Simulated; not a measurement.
Bands of AgI

```xyz
2
Lattice="0.0000 3.2365 3.2365 3.2365 0.0000 3.2365 3.2365 3.2365 0.0000" Properties=species:S:1:pos:R:3 pbc="T T T"
Ag    0.0000    0.0000    0.0000
I     4.8548    4.8548    4.8548
```

Atom numbers follow the list: Ag1, I2.

Conventional cell: a = 6.473 Å, b = 6.473 Å, c = 6.473 Å, α = 90.00°, β = 90.00°, γ = 90.00°. Ag (atom 1) has 4 I at 2.80 Å as nearest neighbours. Around I (atom 2) lie 4 Ag at 2.80 Å.

The cell is COD entry 9008829, as deposited and not checked against the literature; nothing was relaxed. It differs from other determinations.

No spin–orbit coupling, which matters for the heavy atoms here.

Theory: DFT, r2SCAN, all-electron LAPW, scalar-relativistic.

The runs use a Γ-centred 7×7×7 k mesh, Fermi–Dirac smearing of 0.01 eV, basis error target 0.5 meV/atom, no spin polarisation.

Points in fractions of the reciprocal vectors of this cell: Γ (0, 0, 0), X (-0.5, -0.5, 0), U (-0.375, -0.375, 0.25), K (-0.375, 0, 0.375), L (0, 0, 0.5), W (-0.5, -0.25, 0.25). The path runs Γ–X–U–K–Γ–L–W–X. Energies are in eV from the top of the valence band; (×n) counts levels within 4 meV of each other, which need not be degenerate by symmetry.

Problem. List the levels at K between -14 and 8 eV.

Solution. -12.83, -4.45, -3.98, -3.83, -3.13 (×2), -2.87, -2.07, -1.47, 4.31, 5.39.

Problem. List the levels at X between -14 and 8 eV.

Solution. -12.83, -4.66, -3.86 (×2), -3.07, -3.04, -2.64, -1.85 (×2), 3.88, 4.23.

Problem. List the levels at W between -14 and 8 eV.

Solution. -12.82, -4.33, -4.06, -3.86, -3.23, -2.92, -2.84, -2.22, -1.69, 5.29, 5.47, 6.97, 7.43.

Problem. What is the band gap?

Solution. 1.83 eV, direct at Γ.

Time and hardware: the run behind this (2 atoms in its input) took 35 s of wall time on one thread of Arm Neoverse V1, with a peak memory of 0.39 GiB. The command was `dft run input.yaml --threads 1 --pin off --max-ram 2048MiB --backend cpu --events-out ev --progress --plain --runs-dir out`. The host was shared, and the program was a development build.
